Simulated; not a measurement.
**BiPd under changes of volume**

One of the cells (22.043 Å³/atom); the others are scaled copies at fixed shape and fractional positions:

```
CELL_PARAMETERS angstrom
4.23000 0.00000 0.00000
-2.11500 3.66329 0.00000
0.00000 0.00000 5.69000
ATOMIC_POSITIONS crystal
Bi 0.66667 0.33333 0.75000
Bi 0.33333 0.66667 0.25000
Pd 0.00000 0.00000 0.50000
Pd 0.00000 0.00000 0.00000
```

Measurements of this composition are mostly on another form, of space group No. 4.

```yaml
Program: an electronic-structure code
Functional: PBEsol
Potentials_or_basis: all-electron LAPW, scalar-relativistic
Cutoff: 256 eV (chosen from the basis error)
Basis_error_allowed: 0.001 eV/atom
k_mesh: 7 × 7 × 5
Occupations: fermi-dirac, width 0.05 eV
Spin: no spin polarisation
```

```tsv
volume (Å³/atom)	energy over the lowest point (meV/atom)	pressure (GPa)
20.720	34.10	8.2
21.161	15.40	5.3
21.602	4.32	2.7
22.043	0.00	0.4
22.483	1.66	-1.6
22.924	8.60	-3.4
23.365	?	?
```

Task: What does the run at 23.365 Å³/atom give?

Result: Energy over the lowest point 20.25 meV/atom; pressure -5.0 GPa.

Worked out: A Birch-Murnaghan fit of order 3 (a polynomial in V^(-2/3)) to the other rows has its minimum at 22.13 Å³/atom with B0 = V·E''(V) = 106 GPa and B' = 5.1 at fixed shape and positions, which overstates the stiffness. It gives 20.24 meV/atom at 23.365 Å³/atom, against the run's 20.25, and -dE/dV = -5.0 GPa, against -5.0.

Energies are extrapolated to zero smearing.

Run times: 7 timed runs behind this (PBEsol single point; inputs of 4 atoms) needed 24 to 25 s of wall time each (median 25 s), on 2 threads of Arm Neoverse V1. Launch command: `dft run input.yaml --threads 2 --pin off --max-ram 8192MiB --backend cpu --events-out ev --progress --plain --runs-dir out`. The hosts were shared, and the program was a development build.
